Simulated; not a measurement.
## What a change of settings does to a run on SrTl

The cell is COD entry 1540774, as deposited and not checked against the literature; nothing was relaxed. It is an old determination, and later ones may differ. The listed cell was then made from it by scaling, straining or moving an atom.

First run: DFT, PBE, PAW with the program's default frozen-core files, scalar-relativistic.

Command: `dft run input.yaml --threads 1 --pin off --max-ram 2048MiB --backend cpu --events-out ev --progress --plain --runs-dir out` The run took 11 s on 1 thread of Arm Neoverse V1 (shared host), peak memory 0.41 GiB.

```yaml
crystal:
  lattice:
    - [4.032, 0.0, 0.0]
    - [0.0, 4.032, 0.0]
    - [0.0, 0.0, 4.032]
  atoms:
    - { symbol: Sr, position: [0.0, 0.0, 0.0] }
    - { symbol: Tl, position: [0.5042958829, 0.5042958829, 0.5042958829] }
kpoints:
  mp_grid: { grid: [8, 8, 8] }
scf:
  occupations: { method: fermi_dirac, width: 0.05 }
hamiltonian:
  xc: pbe
  pseudopotentials: { kind: paw }
output:
  forces: true
  stress: true
  eigenvalues: true
  efg: { contact_densities: true }
```

Result: converged; pressure 1.70 GPa; largest force 0.062 eV/Å; 6 SCF iterations.

Spin–orbit coupling is left out, though it moves levels of the heavy atoms by tenths of an eV or more.

A second input differs as follows:

```diff
@@ -11,4 +11,5 @@
 scf:
   occupations: { method: fermi_dirac, width: 0.05 }
+  max_iter: 60
 hamiltonian:
   xc: pbe
@@ -19,3 +20,5 @@
   eigenvalues: true
   efg: { contact_densities: true }
+basis:
+  ecutwfc: 30
```

Q: What is wrong with it, and what does the program do?

A: The fault is a cutoff far too low. The run converged; energy at zero smearing +275370.5 meV/atom from the first run; pressure -620.4 GPa; largest force 0.318 eV/Å; 12 SCF iterations. Such numbers aren't properties of the crystal. The log ends:
```
        0.095088       0.095088    -620.374478
  P = ⅓ Tr σ = -620.3745 GPa (-6203.745 kbar)
--- PAW observables at the nuclei: V_zz in 10²¹ V/m², potentials from the cell's mean, atoms counted from 1 ---
  atom   1  Sr V_zz =    +0.008032   η = 0.0000   by run symmetry: allowed
            electrostatic potential = -5446.426473 V   contact ρ = none
  atom   2  Tl V_zz =    -0.269889   η = 0.0000   by run symmetry: allowed
            electrostatic potential = -17034.803533 V   contact ρ = none
--- Band table (eV; the first three rows and the last of 65) ---
  k-point 0: bands = ["-37.4503", "-20.6534", "0.7457", "0.7491", "0.7491", "6.2306", "6.2306", "6.2308", "12.3603", "12.3669", "12.3669", "13.1751", "13.8870", "13.8870", "22.8053", "22.8053"]
  k-point 1: bands = ["-35.0630", "-18.7082", "2.3808", "2.3827", "3.4158", "6.4396", "6.4402", "6.5374", "13.5700", "13.7588", "13.9968", "14.1144", "14.1191", "14.2457", "21.6533", "23.0326"]
  k-point 2: bands = ["-35.9133", "-18.9940", "1.4101", "2.4022", "2.4031", "5.8592", "6.4142", "6.4155", "13.7620", "14.1187", "14.1220", "14.1980", "14.3239", "14.6265", "20.0818", "21.5349"]
  k-point 64: bands = ["-39.8488", "-21.7917", "-2.2740", "-2.2740", "-2.2728", "4.4363", "4.4391", "4.4391", "11.3277", "11.3277", "11.7542", "11.7593", "11.7593", "19.4718", "20.2187", "20.2202"]
```
